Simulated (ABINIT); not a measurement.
Runs of ABINIT 10.8.3 (patched build) on LuSb. The structure is cubic, space group Fm-3m (No. 225). Conventional cell: a = 6.079 Å, b = 6.079 Å, c = 6.079 Å, α = 90.00°, β = 90.00°, γ = 90.00°. Lu (site symmetry m-3m) is surrounded by 6 Sb at 3.04 Å. Sb (site symmetry m-3m) is surrounded by 6 Lu at 3.04 Å. The cell is a database's computed one.

```tsv
share of exact exchange	gap on the mesh (eV)	pressure (GPa)
0.35	0.98	-1.0
0.15	none	(b)
0.25	none	-2.8
0.05	none	-1.1
0.5	(a)	-2.3
```

Alike in all rows: task single point; level PBE0; potentials or basis PseudoDojo NC SR PBE v0.4 lanthanides 3+ (4f in core; v0.4.1 standard for the other elements); no spin polarisation; cell as given; k mesh 3 × 3 × 3; cutoff (eV) 980; smearing fermi-dirac 0.05 eV; the mesh is coarse, so values aren't converged.

Q: Fill in the values left out.

A: (a) 1.92; (b) -2.0.

Caveats: all runs use coarse meshes; exact exchange is summed on a coarse mesh, which widens gaps by tenths of an eV; the potentials were made for another functional, which shifts forces and pressure; spin-orbit coupling is left out, which moves the levels of the heavy elements (some runs); an odd mesh through Γ misses points on the zone boundary, where band edges often lie (some runs).

A k mesh can miss the band edges, and the runs leave out spin-orbit coupling on Lu, Sb.

A gap of «none» marks a metal or a gap under the smearing width.

Run times: 5 timed runs behind this (PBE0 single point; inputs of 2 atoms) took 3.5 to 8.2 min of wall time each (median 5 min), on 4 MPI ranks of Arm Neoverse V1. Launch command: `mpirun --bind-to none -np 4 abinit run.abi > log 2>&1`. The hosts were shared with other jobs.
